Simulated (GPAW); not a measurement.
# Al (Fm-3m) in GPAW: further runs

The runs below take Al through relaxation of cell and atoms, single point, with BLYP+D3(BJ), BLYP+D4, PBE, RPBE.

All numbers are computed with GPAW 26.7.0; they aren't measurements. Logs are shortened: lines on timing, memory, paths and dates and some standing lists are left out, and cuts for length are marked. The log counts tension as positive stress, the text compression.

## (1) The crystal as given

Symmetry: Fm-3m, No. 225, cubic system. Conventional cell: a = 4.050 Å, b = 4.050 Å, c = 4.050 Å, α = 90.00°, β = 90.00°, γ = 90.00°. Around Al (site symmetry m-3m) lie 12 Al at 2.86 Å.

## (2) Relaxation of cell and atoms, BLYP+D3(BJ)

run.py reads:

```python
from ase import Atoms
from ase.calculators.mixing import SumCalculator
from ase.filters import FrechetCellFilter
from ase.io import write
from ase.optimize import FIRE
from dftd3.ase import DFTD3
from gpaw import GPAW, PW, setup_paths

setup_paths.insert(0, '.')

atoms = Atoms(['Al'],
              cell=[[0.0, 2.024805, 2.024805],
                    [2.024805, 0.0, 2.024805],
                    [2.024805, 2.024805, 0.0]],
              scaled_positions=[[0.0, 0.0, 0.0]],
              pbc=True)

calc = GPAW(mode=PW(600),
            xc='BLYP',
            kpts={'size': (11, 11, 11), 'gamma': True},
            occupations={'name': 'fermi-dirac', 'width': 0.05},
            nbands=7,
            convergence={'density': 1e-05, 'forces': 0.0001},
            eigensolver='davidson',
            maxiter=150,
            txt='gpaw.txt')
atoms.calc = SumCalculator([calc, DFTD3(method='blyp', damping='d3bj')])
opt = FIRE(FrechetCellFilter(atoms), trajectory='relax.traj', logfile='-')
done = opt.run(fmax=0.02, steps=40)
calc.write('gs.gpw')
write('result.traj', atoms)
print('Converged:', done)
print('Cell:', atoms.cell.cellpar().round(4))
print('Volume:', round(atoms.get_volume(), 4))
print(atoms.get_scaled_positions().round(5))
```

Potentials or basis: PAW data sets generated in the run's folder for this functional, pw.

Started as:

```console
gpaw-setup -f BLYP Al
OMP_NUM_THREADS=1 python run.py
```

gpaw.txt:

```text
__  _  _
 | _ |_)|_||  |
 |__||  | ||/\| - 26.7.0

Input parameters:
  mode=PW(ecut=600.0),
  convergence={'density': 1e-05, 'forces': 0.0001},
  eigensolver=Davidson(niter=2),
  kpts=MonkhorstPack(size=(11, 11, 11), gamma=True),
  maxiter=150,
  nbands=7,
  occupations=Occupations(name='fermi-dirac', width=0.05),
  xc=XC(name='BLYP')

Diagonalizing LCAO Hamiltonian
Converting LCAO to pw mode

       Al

Atoms  # Å, Bohr magnetons
|   | symbol |        x |        y |        z |    initial magnetic moments |
|---|--------|----------|----------|----------|-----------------------------|
| 0 |     Al | 0.000000 | 0.000000 | 0.000000 | ( 0.0000,  0.0000,  0.0000) |

Unit cell  # Å
| periodic |        x |        y |        z |  lengths |    angles |
|----------|----------|----------|----------|----------|-----------|
|      yes | 0.000000 | 2.024805 | 2.024805 | 2.863507 | 60.000000 |
|      yes | 2.024805 | 0.000000 | 2.024805 | 2.863507 | 60.000000 |
|      yes | 2.024805 | 2.024805 | 0.000000 | 2.863507 | 60.000000 |

Number of symmetries: 48
Symmetry operations  # r_c * U_cc + t_c -> r_c
|    | kind |            matrix            |
|----|------|------------------------------|
|  0 |  σ   |  1, 0, 0,  1, 0,-1,  1,-1, 0 |
|  1 |  C2  |  1, 0, 0,  1,-1, 0,  1, 0,-1 |
|  2 |  E   |  1, 0, 0,  0, 1, 0,  0, 0, 1 |
|  3 |  σ   |  1, 0, 0,  0, 0, 1,  0, 1, 0 |
|  4 |  C4  |  1, 0,-1,  1, 0, 0,  1,-1, 0 |
|  5 |  S6  |  1, 0,-1,  1,-1, 0,  1, 0, 0 |
|  6 |  σ   |  1, 0,-1,  0, 1,-1,  0, 0,-1 |
|  7 |  C3  |  1, 0,-1,  0, 0,-1,  0, 1,-1 |
|  8 |  S6  |  1,-1, 0,  1, 0, 0,  1, 0,-1 |
[... 140 lines left out ...]
convergence criteria:
- Maximum integral of absolute [dens]ity change: 1e-05 electrons / valence electron
- Maximum change in the atomic [forces] across last 2 cycles: 0.0001 eV/Ang OR
Maximum error relative to the maximum force is below inf
- Maximum [total energy] change in last 3 cyles: 0.0005 eV / valence electron
- Maximum integral of absolute [eigenst]ate change: 4e-08 eV^2 / valence electron
maximum number of iterations: 150

SCF iterations
|iter     | |      energy | eigst |  dens |force |
|---------|-|-------------|-------|-------|------|
|iter:   1| |   -2.623632 | -0.21 |       |      |
|iter:   2| |   -2.625434 | -2.93 | -1.02 |      |
|iter:   3| |   -2.636871 | -3.52 | -1.04 |      |
|iter:   4| |   -2.638861 | -4.22 | -1.54 |      |
|iter:   5| |   -2.638875 | -6.62 | -2.75 |      |
|iter:   6| |   -2.638879c| -6.85 | -3.15 |      |
|iter:   7| |   -2.638879c| -9.05c| -4.48 |      |
|iter:   8| |   -2.638879c| -9.10c| -4.86 |      |
|iter:   9| |   -2.638879c|-11.71c| -6.18c|      |
|iter:  10| |   -2.638879c|-11.70c| -6.58c|-25.83c|

Converged in 10 steps
Energy contributions relative to reference atoms: (reference = -6607.531328)
[... 30 lines left out ...]
Stress tensor  # eV/Ang^3
|         x |         y |         z |
|-----------|-----------|-----------|
| -0.018831 | -0.000000 |  0.000000 |
| -0.000000 | -0.018831 |  0.000000 |
|  0.000000 |  0.000000 | -0.018831 |

Forces  # eV/Ang
|        x |        y |        z |
|----------|----------|----------|
| -0.00000 | -0.00000 | -0.00000 |  # Al   0

Interpolating wave functions to new cell

       Al

Atoms  # Å, Bohr magnetons
|   | symbol |         x |         y |         z |    initial magnetic moments |
|---|--------|-----------|-----------|-----------|-----------------------------|
| 0 |     Al | -0.000000 | -0.000000 | -0.000000 | ( 0.0000,  0.0000,  0.0000) |
[... 213 lines left out ...]
Stress tensor  # eV/Ang^3
|         x |         y |         z |
|-----------|-----------|-----------|
| -0.025833 | -0.000000 | -0.000000 |
| -0.000000 | -0.025833 | -0.000000 |
| -0.000000 | -0.000000 | -0.025833 |

Forces  # eV/Ang
|        x |       y |       z |
|----------|---------|---------|
| -0.00000 | 0.00000 | 0.00000 |  # Al   0

Interpolating wave functions to new cell

       Al

Atoms  # Å, Bohr magnetons
|   | symbol |         x |         y |         z |    initial magnetic moments |
|---|--------|-----------|-----------|-----------|-----------------------------|
| 0 |     Al | -0.000000 | -0.000000 | -0.000000 | ( 0.0000,  0.0000,  0.0000) |
[... 213 lines left out ...]
Stress tensor  # eV/Ang^3
|         x |         y |         z |
|-----------|-----------|-----------|
| -0.039710 | -0.000000 | -0.000000 |
| -0.000000 | -0.039710 | -0.000000 |
| -0.000000 | -0.000000 | -0.039710 |

Forces  # eV/Ang
|       x |        y |       z |
|---------|----------|---------|
| 0.00000 | -0.00000 | 0.00000 |  # Al   0

Interpolating wave functions to new cell

       Al

Atoms  # Å, Bohr magnetons
|   | symbol |         x |         y |         z |    initial magnetic moments |
|---|--------|-----------|-----------|-----------|-----------------------------|
| 0 |     Al | -0.000000 | -0.000000 | -0.000000 | ( 0.0000,  0.0000,  0.0000) |
[... 444 lines left out ...]
Stress tensor  # eV/Ang^3
|         x |         y |         z |
|-----------|-----------|-----------|
| -0.058970 | -0.000000 | -0.000000 |
| -0.000000 | -0.058970 |  0.000000 |
| -0.000000 |  0.000000 | -0.058970 |

Forces  # eV/Ang
|       x |       y |       z |
|---------|---------|---------|
| 0.00000 | 0.00000 | 0.00000 |  # Al   0

Interpolating wave functions to new cell

       Al

Atoms  # Å, Bohr magnetons
|   | symbol |         x |         y |         z |    initial magnetic moments |
|---|--------|-----------|-----------|-----------|-----------------------------|
| 0 |     Al | -0.000000 | -0.000000 | -0.000000 | ( 0.0000,  0.0000,  0.0000) |

Unit cell  # Å
| periodic |         x |        y |         z |  lengths |    angles |
|----------|-----------|----------|-----------|----------|-----------|
|      yes | -0.000000 | 1.976408 |  1.976408 | 2.795063 | 60.000000 |
|      yes |  1.976408 | 0.000000 |  1.976408 | 2.795063 | 60.000000 |
|      yes |  1.976408 | 1.976408 | -0.000000 | 2.795063 | 60.000000 |

Number of symmetries: 48
Symmetry operations  # r_c * U_cc + t_c -> r_c
|    | kind |            matrix            |
|----|------|------------------------------|
|  0 |  σ   |  1, 0, 0,  1, 0,-1,  1,-1, 0 |
|  1 |  C2  |  1, 0, 0,  1,-1, 0,  1, 0,-1 |
|  2 |  E   |  1, 0, 0,  0, 1, 0,  0, 0, 1 |
|  3 |  σ   |  1, 0, 0,  0, 0, 1,  0, 1, 0 |
|  4 |  C4  |  1, 0,-1,  1, 0, 0,  1,-1, 0 |
|  5 |  S6  |  1, 0,-1,  1,-1, 0,  1, 0, 0 |
|  6 |  σ   |  1, 0,-1,  0, 1,-1,  0, 0,-1 |
|  7 |  C3  |  1, 0,-1,  0, 0,-1,  0, 1,-1 |
|  8 |  S6  |  1,-1, 0,  1, 0, 0,  1, 0,-1 |
|  9 |  C4  |  1,-1, 0,  1, 0,-1,  1, 0, 0 |
| 10 |  C3  |  1,-1, 0,  0,-1, 1,  0,-1, 0 |
| 11 |  σ   |  1,-1, 0,  0,-1, 0,  0,-1, 1 |
| 12 |  σ   |  0, 1, 0,  1, 0, 0,  0, 0, 1 |
| 13 |  C4  |  0, 1, 0,  0, 1,-1, -1, 1, 0 |
[... 416 lines left out ...]
Stress tensor  # eV/Ang^3
|         x |         y |         z |
|-----------|-----------|-----------|
| -0.058009 |  0.000000 | -0.000000 |
|  0.000000 | -0.058009 |  0.000000 |
| -0.000000 |  0.000000 | -0.058009 |

Forces  # eV/Ang
|        x |       y |       z |
|----------|---------|---------|
| -0.00000 | 0.00000 | 0.00000 |  # Al   0

Interpolating wave functions to new cell

       Al

Atoms  # Å, Bohr magnetons
|   | symbol |         x |         y |         z |    initial magnetic moments |
|---|--------|-----------|-----------|-----------|-----------------------------|
| 0 |     Al | -0.000000 | -0.000000 | -0.000000 | ( 0.0000,  0.0000,  0.0000) |
[... 211 lines left out ...]
Stress tensor  # eV/Ang^3
|         x |         y |         z |
|-----------|-----------|-----------|
| -0.057313 |  0.000000 |  0.000000 |
|  0.000000 | -0.057313 | -0.000000 |
|  0.000000 | -0.000000 | -0.057313 |

Forces  # eV/Ang
|       x |        y |        z |
|---------|----------|----------|
| 0.00000 | -0.00000 | -0.00000 |  # Al   0

# Writing to gs.gpw (mode='')
```

Run time: 29 s. Hardware: 1 thread of Arm Neoverse V1, shared host; peak memory 0.17 GiB.

Results:

| Quantity | Value |
| --- | --- |
| Free energy | -3.4277 eV |
| Relaxed volume | 15.47 Å³/atom |
| Relaxed cell | a = 2.797 Å, b = 2.797 Å, c = 2.797 Å, α = 60.00°, β = 60.00°, γ = 60.00° |
| Space group after relaxing (to 0.05 Å) | Fm-3m (No. 225) |
| Energy gained by relaxing | 17.0 meV/atom |
| Ionic steps | 8 |
| Pressure after relaxing | 0.2 GPa |
| Band gap on the k mesh | none (metal or under the smearing width) |
| Dispersion energy per atom | -0.829 eV |

Step by step:
```tsv
step	energy change (eV)	largest force (eV/Å)	pressure (GPa)	volume (Å³)
1	0.0000	0.0000	-4.70	16.60
2	-0.0064	0.0000	-3.83	16.36
3	-0.0143	0.0000	-2.07	15.94
4	-0.0169	0.0000	0.44	15.43
5	-0.0169	0.0000	0.42	15.43
6	-0.0170	0.0000	0.37	15.44
7	-0.0170	0.0000	0.29	15.45
8	-0.0170	0.0000	0.20	15.47
```

Final structure:
```xyz
1
Lattice="0.0000 1.9777 1.9777 1.9777 0.0000 1.9777 1.9777 1.9777 0.0000" Properties=species:S:1:pos:R:3 pbc="T T T"
Al    0.0000    0.0000    0.0000
```

Caveat: the real-space grid changes only in steps as the cell moves; pairwise dispersion overbinds metals, which lowers pressure and volume.

(Continued in part 2 of 2.)
